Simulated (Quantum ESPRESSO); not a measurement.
The system is RbAu.

```
CELL_PARAMETERS angstrom
4.09800 0.00000 0.00000
0.00000 4.09800 0.00000
0.00000 0.00000 4.09800
ATOMIC_POSITIONS crystal
Au 0.00000 0.00000 0.00000
Rb 0.50000 0.50000 0.50000
```

Base run:

| Item | Value |
| --- | --- |
| Program | Quantum ESPRESSO 7.5 |
| Functional | PBE |
| Potentials or basis | SG15 PBE 1.2 |
| Cutoff | 952 eV |
| Density cutoff | 3810 eV |
| k mesh | 4 × 4 × 4 |
| Occupations | fermi-dirac, width 0.05 eV |
| Spin | no spin polarisation |

Its results: band gap on the k mesh 0.23 eV, indirect (least direct gap 1.63 eV).

The run is repeated on the same cell with these changes: functional from PBE to PBE0; q mesh for exact exchange from none to 4 × 4 × 4. What comes out?

Band gap on the k mesh 1.07 eV, indirect (least direct gap 2.61 eV).

Caveats: spin-orbit coupling is left out, which moves the levels of the heavy elements.

A k mesh can miss the band edges.

Wall times with 2 atoms in the input: PBE single point, 3.3 s; PBE0 single point, 1.7 min. They ran on 4 MPI ranks of AMD EPYC 9R45 (Zen 5). The times give a sense of scale, and aren't a controlled comparison. The hosts were shared, so the times are rough.
